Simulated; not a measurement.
SnGe3: the effect of exact exchange

Crystal: SnGe3.

```
CELL_PARAMETERS angstrom
-2.18200 2.18200 4.44966
2.18200 -2.18200 4.44966
2.18200 2.18200 -4.44966
ATOMIC_POSITIONS crystal
Sn 0.00000 0.00000 0.00000
Ge 0.50000 0.50000 0.00000
Ge 0.25000 0.75000 0.50000
Ge 0.75000 0.25000 0.50000
```

The cell comes from a database or a generator and needn't be the stable form of this composition.

Alike in all runs:

```yaml
Program: an electronic-structure code
Task: single point
Functional: HSE06 form with a typed share of exact exchange
Potentials_or_basis: built-in PAW
Cutoff: "420 eV (not typed: the program's choice for these potentials)"
k_mesh: 5 × 5 × 5
Occupations: fermi-dirac, width 0.05 eV
Spin: no spin polarisation
```

```csv
exact exchange,pressure (GPa)
0.05,0.7
0.1,0.4
0.15,0.0
0.2,-0.4
0.25,-0.7
0.3,-1.1
0.4,?
0.5,-2.4
```

Problem. What does the run with exact exchange 0.4 give?

Solution. Pressure -1.8 GPa.

Worked out: A straight line through the other rows of the pressure, of slope -6.96 GPa per unit of exact exchange, gives -1.7 GPa, against the run's -1.8.

Caveats: all runs use coarse meshes; the PAW data sets come from PBE, with cores solved anew for the run's functional, which leaves a small shift of forces and pressure; the thresholds are loose for stress.

Timing: 8 timed runs behind this (inputs of 4 atoms) took 76 s to 1.8 min of wall time each (median 97 s), on 2 threads of Intel Xeon at 2.7 GHz. Launch command: `dft run input.yaml --threads 2 --pin off --max-ram 5632MiB --backend cpu --events-out ev --progress --plain --runs-dir out`. The hosts were shared, and the program was a development build.
